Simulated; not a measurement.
Crystal: SnTe.

```xyz
2
Lattice="0.0000 3.1509 3.1509 3.1509 0.0000 3.1509 3.1509 3.1509 0.0000" Properties=species:S:1:pos:R:3 pbc="T T T"
Te    3.1509    3.1509    3.1509
Sn    0.0000    0.0000    0.0000
```

* Program: an electronic-structure code
* Task: relaxation of cell and atoms
* Functional: RPBE
* Dispersion: D3(BJ)
* Potentials or basis: built-in PAW
* Cutoff: 420 eV (not typed: the program's choice for these potentials)
* k mesh: 7 × 7 × 7
* Occupations: fermi-dirac, width 0.05 eV
* Spin: no spin polarisation

At the start: volume 31.28 Å³/atom.

**Question.** Where does the relaxation end?

**Answer.** It ends after 6 steps and the volume is 25.31 Å³/atom (-19.1 %); space group Fm-3m (No. 225, to 0.05 Å).

Step by step:
| step | energy change (eV) | largest force (eV/Å) | volume (Å³) |
| --- | --- | --- | --- |
| 1 | 0.0000 | 0.0000 | 62.56 |
| 2 | -0.4308 | 0.0000 | 53.85 |
| 3 | -0.4652 | 0.0000 | 49.01 |
| 4 | -0.4772 | 0.0000 | 50.66 |
| 5 | -0.4772 | 0.0000 | 50.63 |
| 6 | -0.4750 | 0.0000 | 50.63 |

Final structure:
```
CELL_PARAMETERS angstrom
0.00000 2.93615 2.93615
2.93615 0.00000 2.93615
2.93615 2.93615 0.00000
ATOMIC_POSITIONS crystal
Te 0.50000 0.50000 0.50000
Sn 0.00000 0.00000 0.00000
```

Caveat: the volume moved by over 15 %; the plane-wave basis is chosen anew once the cell has moved, so the energies of steps on either side of that aren't comparable; the volume moved by -19 % from the deposited cell, more than functionals usually miss; the PAW data sets come from PBE, with cores solved anew for the run's functional, which leaves a small shift of forces and pressure.

Timing: the RPBE+D3(BJ) cell relaxation behind this (2 atoms in its input) took 4.2 s of wall time on 2 threads of Arm Neoverse V2. Launch command: `dft run input.yaml --threads 2 --pin off --max-ram 5120MiB --backend cpu --events-out ev --progress --plain --runs-dir out`. The host was shared, so the time is rough. The program was a development build.
